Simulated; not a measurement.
A (001) slab of InAgO2 (R-3m (No. 166)), 8 planes, outer planes Ag (top) and O (bottom), with 8 atoms (In2Ag2O4) in a surface cell of A = 9.646 Å², as cut from the bulk:

```xyz
8
Lattice="3.3373 0.0000 0.0000 -1.6687 2.8902 0.0000 0.0000 0.0000 25.6230" Properties=species:S:1:pos:R:3 pbc="T T T"
O     0.0000    0.0000    7.5000
In    0.0000    1.9268    8.5810
O     1.6687    0.9634    9.6619
Ag    1.6687    0.9634   11.7616
O     1.6687    0.9634   13.8613
In    0.0000    0.0000   14.9423
O     0.0000    1.9268   16.0233
Ag    0.0000    1.9268   18.1230
```

Method: DFT PBE, scalar-relativistic, plane waves, PAW. Plane waves to 420 eV, a k mesh through Γ of 12×12×1 on the computed 8-atom cell and Gaussian smearing (0.05 eV); no spin polarisation. A dipole correction removes the field between periodic images along c.

Against the same 8 atoms in the bulk, the slab as cut lies 2.031 eV higher and the relaxed slab 1.832 eV higher.

(1) Work out the surface energy before and after relaxation.

(2) What is the ideal work of this cut, per area?

Spin polarisation was left out, and a magnetic state may lie lower.

Answers

(1) The slab has two faces, so γ = (E_slab − N·E_bulk)/(2A), the mean of both. As cut: 2.031/(2 × 9.646) = 0.1053 eV/Å², and 1 eV/Å² = 16.02 J/m², so γ = 1.69 J/m². Relaxed: 1.832/(2 × 9.646) = 0.0950 eV/Å² = 1.52 J/m². Relaxation recovers 10 % of the cost of cutting.

(2) Griffith's ideal work is 2γ: 3.37 J/m² if the new faces stay rigid, 3.04 J/m² if they relax. Other cuts parallel to this plane can cost less. One thickness was run, 8 planes, so γ can still shift with it.

Wall time of the runs, where recorded: PBE single point (2 runs, 4 to 8 atoms), 21 to 27 s each; PBE cell relaxation (4 atoms), 1.9 min; PBE relaxation (8 atoms), 2.3 min. They ran on one thread (processor not recorded). The times give a sense of scale, and aren't a controlled comparison. The program was a development build.
